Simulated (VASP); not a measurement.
# Al3Au (I4/mmm) in VASP: notebook

Aim: see how the results for Al3Au move with the level of theory and the settings. Levels: PBE, PBEsol. Tasks: single point, equation of state.

Program: VASP 6.6.1. These are calculated values, not measurements. Logs are shortened: lines on timing, memory, paths and dates and some standing lists are left out, and cuts for length are marked.

## (1) The crystal as given

It takes space group I4/mmm (No. 139, tetragonal). Conventional cell: a = 4.051 Å, b = 4.051 Å, c = 8.113 Å, α = 90.00°, β = 90.00°, γ = 90.00°. Au (site symmetry 4/mmm) is surrounded by 12 Al at 2.86 to 2.87 Å. Al (site symmetry 4/mmm) is surrounded by 4 Au at 2.86 Å and 8 Al at 2.87 Å. Al (site symmetry -4m2) is surrounded by 8 Al at 2.86 to 2.87 Å and 4 Au at 2.87 Å.

The cell comes from a database or a generator and needn't be the stable form of this composition.

## (2) Single point, PBE

INCAR reads:

```
PREC = Accurate ; ENCUT = 520
EDIFF = 1E-7 ; ISMEAR = -1
SIGMA = 0.05 ; LREAL = False
LASPH = True ; NELM = 100
ALGO = Normal ; ISIF = 2
LWAVE = False ; LCHARG = False
GGA = PE ; NBANDS = 18
```

KPOINTS reads:

```
Automatic mesh
0
Gamma
  9 9 9
```

POSCAR reads:

```
Al3Au
1.0
   -2.0253330000      2.0253330000      4.0566000000
    2.0253330000     -2.0253330000      4.0566000000
    2.0253330000      2.0253330000     -4.0566000000
Au Al
1 3
Direct
    0.0000000000      0.0000000000      0.0000000000
    0.5000000000      0.5000000000      0.0000000000
    0.2500000000      0.7500000000      0.5000000000
    0.7500000000      0.2500000000      0.5000000000
```

Potentials or basis: VASP PAW PBE potentials, release 64 (Au, Al).

Launch:

```sh
cat potpaw_PBE.64/Au/POTCAR potpaw_PBE.64/Al/POTCAR > POTCAR
mpirun -np 1 vasp_std > vasp.out
```

OUTCAR:

```text
PREC = Accurate
   ENCUT = 520
   EDIFF = 1E-7
   ISMEAR = -1
   LREAL = False
   LASPH = True
   NELM = 100
   ISIF = 2
   GGA = PE

 ion  position               nearest neighbor table
   1  0.000  0.000  0.000-   2 2.86   2 2.86   2 2.86   2 2.86   4 2.87   3 2.87   4 2.87   3 2.87
                             4 2.87   4 2.87   3 2.87   3 2.87
   2  0.500  0.500  0.000-   1 2.86   1 2.86   1 2.86   1 2.86   4 2.87   3 2.87   4 2.87   4 2.87
                             3 2.87   3 2.87   4 2.87   3 2.87
   3  0.250  0.750  0.500-   4 2.86   4 2.86   4 2.86   4 2.86   2 2.87   1 2.87   2 2.87   2 2.87
                             1 2.87   1 2.87   2 2.87   1 2.87
   4  0.750  0.250  0.500-   3 2.86   3 2.86   3 2.86   3 2.86   2 2.87   1 2.87   2 2.87   1 2.87
                             2 2.87   2 2.87   1 2.87   1 2.87

  LATTYP: Found a body centered tetragonal cell.
 ALAT       =     4.0506660000
 C/A-ratio  =     2.0029298886

  Lattice vectors:

 A1 = (  -2.0253330000,   2.0253330000,   4.0566000000)
 A2 = (   2.0253330000,  -2.0253330000,   4.0566000000)
 A3 = (   2.0253330000,   2.0253330000,  -4.0566000000)

Analysis of symmetry for initial positions (statically):
=====================================================================
 Subroutine PRICEL returns:
 Original cell was already a primitive cell.

 Routine SETGRP: Setting up the symmetry group for a
 body centered tetragonal supercell.

 Subroutine GETGRP returns: Found 16 space group operations
 (whereof 16 operations were pure point group operations)
 out of a pool of 16 trial point group operations.

The static configuration has the point symmetry D_4h.

Analysis of symmetry for dynamics (positions and initial velocities):
=====================================================================
 Subroutine PRICEL returns:
 Original cell was already a primitive cell.

 Routine SETGRP: Setting up the symmetry group for a
 body centered tetragonal supercell.

 Subroutine GETGRP returns: Found 16 space group operations
 (whereof 16 operations were pure point group operations)
 out of a pool of 16 trial point group operations.

The dynamic configuration has the point symmetry D_4h.

 Subroutine INISYM returns: Found 16 space group operations
 (whereof 16 operations are pure point group operations),
 and found     1 'primitive' translations

----------------------------------------------------------------------------------------

                                     Primitive cell

  volume of cell :      66.5603

  direct lattice vectors                    reciprocal lattice vectors
    -2.025333000  2.025333000  4.056600000     0.000000000  0.246872983  0.123255929
     2.025333000 -2.025333000  4.056600000     0.246872983  0.000000000  0.123255929
     2.025333000  2.025333000 -4.056600000     0.246872983  0.246872983  0.000000000

  length of vectors
     4.965878682  4.965878682  4.965878682     0.275931683  0.275931683  0.349131121

  position of ions in fractional coordinates (direct lattice)
     0.000000000  0.000000000  0.000000000
     0.500000000  0.500000000  0.000000000
     0.250000000  0.750000000  0.500000000
     0.750000000  0.250000000  0.500000000

  ion indices of the primitive-cell ions
   primitive index   ion index
                 1           1
                 2           2
                 3           3
                 4           4

----------------------------------------------------------------------------------------

 KPOINTS: Automatic mesh

Automatic generation of k-mesh.
 Grid dimensions read from file:
 generate k-points for:    9    9    9

 Generating k-lattice:

  Cartesian coordinates                     Fractional coordinates (reciprocal lattice)
     0.000000000  0.027430331  0.013695103     0.111111111 -0.000000000  0.000000000
     0.027430331  0.000000000  0.013695103    -0.000000000  0.111111111  0.000000000
     0.027430331  0.027430331  0.000000000     0.000000000  0.000000000  0.111111111

  Length of vectors
     0.030659076  0.030659076  0.038792347

  Shift w.r.t. Gamma in fractional coordinates (k-lattice)
     0.000000000  0.000000000  0.000000000

 Subroutine IBZKPT returns following result:
 ===========================================

 Found     75 irreducible k-points:

 Following reciprocal coordinates:
            Coordinates               Weight
  0.000000  0.000000  0.000000      1.000000
  0.111111 -0.000000  0.000000      8.000000
  0.222222 -0.000000  0.000000      8.000000
  0.333333 -0.000000  0.000000      8.000000
  0.444444 -0.000000  0.000000      8.000000
  0.111111  0.111111  0.000000      8.000000
[... 16 lines left out ...]
 -0.333333  0.333333  0.000000      4.000000
  0.444444  0.444444  0.000000      8.000000
 [... further k-points ...]
   k-points           NKPTS =     75   k-points in BZ     NKDIM =     75   number of bands    NBANDS=     18
   number of dos      NEDOS =    301   number of ions     NIONS =      4
   total plane-waves  NPLWV =  64000
   dimension x,y,z NGX =    40 NGY =   40 NGZ =   40
   dimension x,y,z NGXF=    80 NGYF=   80 NGZF=   80
   ions per type =               1   3
   NGX,Y,Z   is equivalent  to a cutoff of  13.39, 13.39, 13.39 a.u.
   NGXF,Y,Z  is equivalent  to a cutoff of  26.78, 26.78, 26.78 a.u.
 SYSTEM =  unknown system
   PREC   = accura    normal or accurate (medium, high low for compatibility)
   ISTART =      0    job   : 0-new  1-cont  2-samecut
   ICHARG =      2    charge: 1-file 2-atom 10-const
   ISPIN  =      1    spin polarized calculation?
   LNONCOLLINEAR =      F non collinear calculations
   LSORBIT =      F    spin-orbit coupling
   LASPH  =      T    aspherical Exc in radial PAW
   ENCUT  =  520.0 eV  38.22 Ry    6.18 a.u.   9.23  9.23  9.23*2*pi/ulx,y,z
   NELM   =    100;   NELMIN=  2; NELMDL= -5     # of ELM steps
   EDIFF  = 0.1E-06   stopping-criterion for ELM
   LREAL  =      F    real-space projection
   EDIFFG = 0.1E-05   stopping-criterion for IOM
   NSW    =      0    number of steps for IOM
   IBRION =     -1    ionic relax: 0-MD 1-quasi-New 2-CG
   NFREE  =      0    steps in history (QN), initial steepest desc. (CG)
   ISIF   =      2    stress and relaxation
   ISYM   =      2    0-nonsym 1-usesym 2-fastsym
   POTIM  = 0.5000    time-step for ionic-motion
   TEBEG  =    0.0;   TEEND  =   0.0 temperature during run
   PSTRESS=    0.0 pullay stress
   NELECT =      20.0000    total number of electrons
   NUPDOWN=      -1.0000    fix difference up-down
   EMIN   =  10.00;   EMAX   =-10.00  energy-range for DOS
   EFERMI =   0.00;   METHOD = LEGACY
   ISMEAR =    -1;   SIGMA  =   0.05  broadening in eV -4-tet -1-fermi 0-gaus
   EFERMI_NEDOS =   21; number of points for ismear=-14 and -15
   IALGO  =     38    algorithm
   IMIX   =      4    mixing-type and parameters
     AMIX     =   0.40;   BMIX     =  1.00
     AMIX_MAG =   1.60;   BMIX_MAG =  1.00
  volume/ion in A,a.u.               =      16.64       112.29
  Fermi-wavevector in a.u.,A,eV,Ry     =   1.096511  2.072106 16.358791  1.202337
  Thomas-Fermi vector in A             =   2.232855
   LORBIT       =      0    0 simple, 1 ext, 2 COOP (PROOUT), +10 PAW based schemes
   GGA     = PE    functional components
   LHFCALC =     F    Hartree Fock is set to
   AEXX    =    0.0000 exact exchange contribution
   IVDW    =     0    specifies the selected vdW correction
   LEPSILON=     F    determine dielectric tensor
   LRPA    =     F    only Hartree local field effects (RPA)
 non-spin polarized calculation
  energy-cutoff  :      520.00
  volume of cell :       66.56
 maximum number of plane-waves:      1808
 NGX is ok and might be reduce to    40
   NGX = 19   NGY = 19   NGZ = 19

 number of electron      19.9999999 magnetization

 Free energy of the ion-electron system (eV)
  ---------------------------------------------------
  ext. energy  EPLUGINS =         0.00000000
  ---------------------------------------------------
  free energy    TOTEN  =       -14.95239458 eV

  energy without entropy =      -14.94095763  energy(sigma->0) =      -14.94667611

 E-fermi :   8.7927     XC(G=0): -10.8412

 val. band max:        8.7784731604   @ k =   0.4444   0.2222   0.1111
 cond. band min:       8.8223593668   @ k =  -0.1111   0.4444   0.1111
 fundamental gap:      0.0438862063
 Fermi energy:         8.7927408838

 k-point     1 :       0.0000    0.0000    0.0000
  band No.  band energies     occupation
      1      -2.4301      2.00000
      2       2.7426      2.00000
      3       2.8037      2.00000
      4       3.0085      2.00000
      5       3.0085      2.00000
      6       3.5098      2.00000
[... 10 lines left out ...]
     17      15.0851      0.00000
     18      15.0851      0.00000

 k-point     2 :       0.1111   -0.0000    0.0000
  band No.  band energies     occupation
      1      -2.2812      2.00000
      2       2.7484      2.00000
      3       2.7734      2.00000
      4       2.9311      2.00000
      5       3.0424      2.00000
      6       3.4511      2.00000
[... 10 lines left out ...]
     17      13.8693      0.00000
     18      14.6326      0.00000

 k-point     3 :       0.2222   -0.0000    0.0000
  band No.  band energies     occupation
      1      -1.8397      2.00000
      2       2.4232      2.00000
      3       2.7138      2.00000
      4       3.0686      2.00000
      5       3.1161      2.00000
      6       3.3270      2.00000
[... 10 lines left out ...]
     17      13.5729      0.00000
     18      15.3372      0.00000

 k-point     4 :       0.3333   -0.0000    0.0000
  band No.  band energies     occupation
      1      -1.1237      2.00000
      2       1.8623      2.00000
      3       2.5760      2.00000
      4       3.0909      2.00000
      5       3.2875      2.00000
      6       3.3146      2.00000
[... 10 lines left out ...]
     17      15.0315      0.00000
     18      16.4724      0.00000

 k-point     5 :       0.4444   -0.0000    0.0000
  band No.  band energies     occupation
      1      -0.1897      2.00000
      2       0.9704      2.00000
      3       2.3872      2.00000
      4       3.0146      2.00000
      5       3.3504      2.00000
      6       3.3766      2.00000
[... 10 lines left out ...]
     17      15.2260      0.00000
     18      15.4291      0.00000

 k-point     6 :       0.1111    0.1111    0.0000
  band No.  band energies     occupation
      1      -2.0744      2.00000
      2       2.6634      2.00000
      3       2.7206      2.00000
      4       2.9505      2.00000
      5       3.0683      2.00000
      6       3.3888      2.00000
[... 10 lines left out ...]
     17      13.3798      0.00000
     18      15.7259      0.00000

 k-point     7 :       0.2222    0.1111    0.0000
  band No.  band energies     occupation
      1      -1.5792      2.00000
      2       2.3559      2.00000
      3       2.6525      2.00000
      4       3.0108      2.00000
      5       3.1646      2.00000
      6       3.2979      2.00000
[... 10 lines left out ...]
     17      15.1627      0.00000
     18      15.9326      0.00000

 k-point     8 :       0.3333    0.1111    0.0000
  band No.  band energies     occupation
      1      -0.8193      2.00000
      2       1.7915      2.00000
      3       2.5251      2.00000
      4       2.9486      2.00000
      5       3.2878      2.00000
      6       3.3565      2.00000
[... 10 lines left out ...]
     17      14.8488      0.00000
     18      15.5910      0.00000
[... 229 lines left out ...]
     17      15.3930      0.00000
     18      16.8053      0.00000

 k-point    20 :       0.3333    0.3333    0.0000
  band No.  band energies     occupation
      1       0.4991      2.00000
      2       1.6971      2.00000
      3       2.3097      2.00000
      4       2.8066      2.00000
      5       3.2172      2.00000
      6       3.2410      2.00000
[... 10 lines left out ...]
     17      15.6093      0.00000
     18      16.6062      0.00000

 k-point    21 :       0.4444    0.3333    0.0000
  band No.  band energies     occupation
      1       1.0975      2.00000
      2       1.3333      2.00000
      3       2.2570      2.00000
      4       2.9950      2.00000
      5       3.1832      2.00000
      6       3.4250      2.00000
[... 10 lines left out ...]
     17      17.5288      0.00000
     18      17.5750      0.00000

 k-point    22 :      -0.4444    0.3333    0.0000
  band No.  band energies     occupation
      1       0.3358      2.00000
      2       1.8492      2.00000
      3       2.2870      2.00000
      4       3.0178      2.00000
      5       3.3006      2.00000
      6       3.5872      2.00000
[... 10 lines left out ...]
     17      16.9984      0.00000
     18      18.6932      0.00000

 k-point    23 :      -0.3333    0.3333    0.0000
  band No.  band energies     occupation
      1      -0.3863      2.00000
      2       2.1123      2.00000
      3       2.4963      2.00000
      4       2.8840      2.00000
      5       3.3258      2.00000
      6       3.3316      2.00000
[... 10 lines left out ...]
     17      15.9254      0.00000
     18      17.2481      0.00000

 k-point    24 :       0.4444    0.4444    0.0000
  band No.  band energies     occupation
      1       1.1536      2.00000
      2       1.7508      2.00000
      3       2.3545      2.00000
      4       2.9595      2.00000
      5       3.1569      2.00000
      6       3.8302      2.00000
[... 10 lines left out ...]
     17      18.1995      0.00000
     18      19.3093      0.00000

 [... further k-points ...]
[... 5 lines left out ...]
  --------------------------------------------------------------------------------------
  -------------------------------------------------------------------------------------
  Total        0.1663938      0.1663938      0.0011606      0.0000000      0.0000000     -0.0000000
  in kB        4.0052776      4.0052776      0.0279370      0.0000000      0.0000000     -0.0000000
  external PRESSURE =       2.6794974 kB  Pullay stress =       0.0000000 kB

 VOLUME and BASIS-vectors are now :
 -----------------------------------------------------------------------------
  energy-cutoff  :      520.00
  volume of cell :       66.56
      direct lattice vectors                 reciprocal lattice vectors
    -2.025333000  2.025333000  4.056600000     0.000000000  0.246872983  0.123255929
     2.025333000 -2.025333000  4.056600000     0.246872983  0.000000000  0.123255929
     2.025333000  2.025333000 -4.056600000     0.246872983  0.246872983  0.000000000

 POSITION                                       TOTAL-FORCE (eV/Angst)
 -----------------------------------------------------------------------------------
      0.00000      0.00000      0.00000        -0.000000     -0.000000      0.000000
      0.00000      0.00000      4.05660        -0.000000     -0.000000      0.000000
      2.02533      0.00000      2.02830         0.000000     -0.000000     -0.000000
      0.00000      2.02533      2.02830        -0.000000      0.000000     -0.000000
 -----------------------------------------------------------------------------------
    total drift:                               -0.000000     -0.000000      0.000000

  FREE ENERGIE OF THE ION-ELECTRON SYSTEM (eV)
  ---------------------------------------------------
  free  energy   TOTEN  =       -14.9523945820 eV

  energy  without entropy=      -14.9409576298  energy(sigma->0) =      -14.94667611
```

Wall time 84 s (1 thread of Intel Xeon Platinum 8488C (Sapphire Rapids), shared host); peak memory 0.28 GiB.

Results:

| Quantity | Value |
| --- | --- |
| Free energy | -14.9524 eV |
| Pressure | 0.3 GPa |
| Band gap on the k mesh | none (metal or under the smearing width) |

Levels at points of the mesh, in eV from the Fermi level:
```tsv
k point	band 8	band 9	band 10	band 11	band 12	band 13
(0.00, 0.00, 0.00)	0.04	0.04	0.37	0.71	0.81	0.81
```

The run has no spin-orbit coupling, so splittings on Au are missing.

(Continued in part 2 of 3.)
